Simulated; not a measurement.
**From the elastic tensor of TaAl₃ to moduli and sound speeds**

These are results of an electronic-structure code, DFT PBEsol, scalar-relativistic, plane waves, PAW, not measurements. Settings: 420 eV plane-wave cutoff, Γ-centred 16×16×16 mesh, Fermi-Dirac smearing of 0.15 eV. No spin polarisation.

Symmetry: I4/mmm, No. 139, tetragonal system. Conventional cell: a = 3.830 Å, b = 3.830 Å, c = 8.506 Å, α = 90.00°, β = 90.00°, γ = 90.00°. Ta (site symmetry 4/mmm) is surrounded by 12 Al at 2.71 to 2.86 Å. Al (site symmetry 4/mmm) is surrounded by 4 Ta at 2.71 Å and 8 Al at 2.86 Å. Al (site symmetry -4m2) has 8 Al at 2.71 to 2.86 Å and 4 Ta at 2.86 Å as nearest neighbours.

In a metal, frequencies and elastic constants depend on the k mesh and the smearing, soft modes and shear constants most. Spin–orbit coupling is left out, which can shift energies with elements as heavy as these.

Relaxed-ion constants (GPa, on the Cartesian axes of the calculation):
C11 = 255.7, C12 = 102.6, C13 = 59.2, C22 = 255.7, C23 = 59.2, C33 = 286.6, C44 = 109.0, C55 = 109.0, C66 = 142.0 GPa; the others vanish.

Density 6.970 g/cm³; 4 atoms in 62.39 Å³.

The values that follow are for a polycrystal of randomly turned grains, by Hill's mean where one number stands.

With S = C⁻¹: B_V = (C11+C22+C33+2(C12+C13+C23))/9, G_V = (C11+C22+C33−C12−C13−C23+3(C44+C55+C66))/15, 1/B_R = S11+S22+S33+2(S12+S13+S23), 15/G_R = 4(S11+S22+S33−S12−S13−S23)+3(S44+S55+S66); Hill is their mean. Then v_l = √((B+4G/3)/ρ), v_t = √(G/ρ), v_m = [(2/v_t³+1/v_l³)/3]^(−1/3) and Θ = (ħ/k_B)·v_m·(6π²n/V)^(1/3) for n atoms in the volume V; E = 9BG/(3B+G), ν = (3B−2G)/(2(3B+G)) and A^U = 5G_V/G_R + B_V/B_R − 6.

```json
{
  "Bulk modulus, Voigt / Reuss / Hill": "137.8 / 137.7 / 137.7 GPa",
  "Shear modulus, Voigt / Reuss / Hill": "110.5 / 106.2 / 108.3 GPa",
  "Young's modulus": "257 GPa",
  "Poisson ratio": "0.188",
  "Pugh ratio B/G": "1.27 (under 1.75, the rule of thumb for brittle)",
  "Universal anisotropy index": "0.20",
  "Longitudinal and transverse sound speeds": "6362 and 3942 m/s",
  "Debye temperature from the mean sound speed": "518 K"
}
```

Cost: 1 run of about 15 core-minutes, on Arm Neoverse V1 (shared hosts).